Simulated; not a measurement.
A plane-wave DFT run (scalar-relativistic PAW potentials unless the input names others): input and command.

```yaml
crystal:
  lattice:
    - [1.4529540891, -4.6980988038, 0.0]
    - [1.4529540891, 4.6980988038, 0.0]
    - [0.0, 0.0, 7.3357041607]
  atoms:
    - { symbol: Re, position: [0.5759986794, 0.4240013206, 0.25] }
    - { symbol: Re, position: [0.4240013206, 0.5759986794, 0.75] }
    - { symbol: Re, position: [0.8668470517, 0.1331529483, 0.0653154944] }
    - { symbol: Re, position: [0.1331529483, 0.8668470517, 0.5653154944] }
    - { symbol: Re, position: [0.1331529483, 0.8668470517, 0.9346845056] }
    - { symbol: Re, position: [0.8668470517, 0.1331529483, 0.4346845056] }
    - { symbol: B, position: [0.254650626, 0.745349374, 0.25] }
    - { symbol: B, position: [0.745349374, 0.254650626, 0.75] }
basis:
  ecutwfc: 420
kpoints:
  mp_grid: { grid: [14, 14, 6] }
hamiltonian:
  xc: pbe
scf:
  occupations: { method: gaussian, width: 0.1 }
  initial_density: { chi_scale: 0.1 }
output:
  forces: true
  eigenvalues: true
  stress: true
```

```bash
dft run input.yaml --threads 1 --pin off --max-ram 2560MiB --backend cpu --events-out ev --progress --plain --runs-dir out
```

Abridged log:
```
Basis set: ecut = 420 eV, 1959 PW (Γ), exchange–correlation on 72×72×100 points (8 copies of the dense FFT grid, shifted against one another)
Bands: 58, of which v1, the nominal top of the filled ones, is band 48 counted from 1 (47 counted from 0)
Symmetry: 8 space group operations
k-points: 228 of 1176
SCF iter   1: F=—  HF=-65524.562214 eV  |F-HF|=—  |Δ(HF+E_count)|=         —  Δρ=7.99e-2  dr2=8.90e0  ethr=3.10e-3  ⟨swp⟩=5.0  Hψ=41049  notcnv=0
SCF iter   2: F=—  HF=-65522.590635 eV  |F-HF|=—  |Δ(HF+E_count)|=    1.97e0  Δρ=4.12e-2  dr2=2.21e0  ethr=3.10e-3  ⟨swp⟩=2.0  Hψ=22138  notcnv=0  defer=723
SCF iter   3: F=—  HF=-65521.950930 eV  |F-HF|=—  |Δ(HF+E_count)|=   6.40e-1  Δρ=5.24e-3  dr2=1.31e-2  ethr=2.30e-3  ⟨swp⟩=2.1  Hψ=19560  notcnv=0  defer=723
SCF iter   4: F=—  HF=-65521.951813 eV  |F-HF|=—  |Δ(HF+E_count)|=   8.83e-4  Δρ=6.57e-4  dr2=2.36e-4  ethr=1.36e-5  ⟨swp⟩=2.5  Hψ=20705  notcnv=0  defer=685
SCF iter   5: F=—  HF=-65521.951805 eV  |F-HF|=—  |Δ(HF+E_count)|=   8.02e-6  Δρ=1.50e-4  dr2=1.65e-5  ethr=2.45e-7  ⟨swp⟩=2.8  Hψ=24053  notcnv=0  defer=685
SCF iter   6: F=—  HF=-65521.951781 eV  |F-HF|=—  |Δ(HF+E_count)|=   2.40e-5  Δρ=2.12e-5  dr2=4.48e-7  ethr=1.72e-8  ⟨swp⟩=2.0  Hψ=17471  notcnv=0  defer=685
SCF iter   7: F=-65521.951781 eV  HF=-65521.951781 eV  |F-HF|=6.34e-9  |Δ(HF+E_count)|=   9.99e-8  Δρ=3.97e-6  dr2=1.56e-8  ethr=1.04e-10  ⟨swp⟩=10.2  Hψ=52479  notcnv=0
SCF 1 converged in 7 iterations: F = -65521.951781 eV  dr2 = 1.56e-8
SCF converged after 7 iterations
Free energy (F): -65521.951781 eV
Harris-Foulkes:  -65521.951781 eV  (|F-HF|=6.34e-9)
Internal energy: -65521.928914 eV  (E = F + TS)
E sigma→0 (E₀):  -65521.940347 eV
Entropy (-TS):   -0.022867 eV (-2.858 meV/atom)
Fermi energy:    23.172817 eV
--- Forces (eV/Å), atoms counted from 1 ---
  atom   1  Re     0.00000000     0.00051567     0.00000000
  atom   2  Re     0.00000000    -0.00051567     0.00000000
  atom   3  Re     0.00000000    -0.00473281     0.00253901
  atom   4  Re     0.00000000     0.00473281     0.00253901
  atom   5  Re     0.00000000     0.00473281    -0.00253901
  atom   6  Re     0.00000000    -0.00473281    -0.00253901
  atom   7  B      0.00000000     0.00636529     0.00000000
  atom   8  B      0.00000000    -0.00636529     0.00000000
--- Stress (GPa, compression-positive) ---
       -0.002314       0.000000       0.000000
        0.000000      -0.022087       0.000000
        0.000000       0.000000       0.018513
  P = ⅓ Tr σ = -0.0020 GPa (-0.020 kbar)
```

Apart from outputs, empty bands and the relaxation, which only the reference makes, the input differs from a reference run on usual settings in scf.initial_density.chi_scale: not typed → 0.1. The reference, at the same geometry, ended its own course with pressure 0.00 GPa, largest force 0.006 eV/Å, no gap on the mesh. This run converged in 7 SCF iterations with an energy at zero smearing within 0.01 meV/atom of the reference's, pressure 0.00 GPa, largest force 0.006 eV/Å, no gap on the mesh.

It took 52 s on 1 thread of Intel(R) Xeon(R) Platinum 8488C (Sapphire Rapids), with other jobs on the host, peak memory 1 GiB.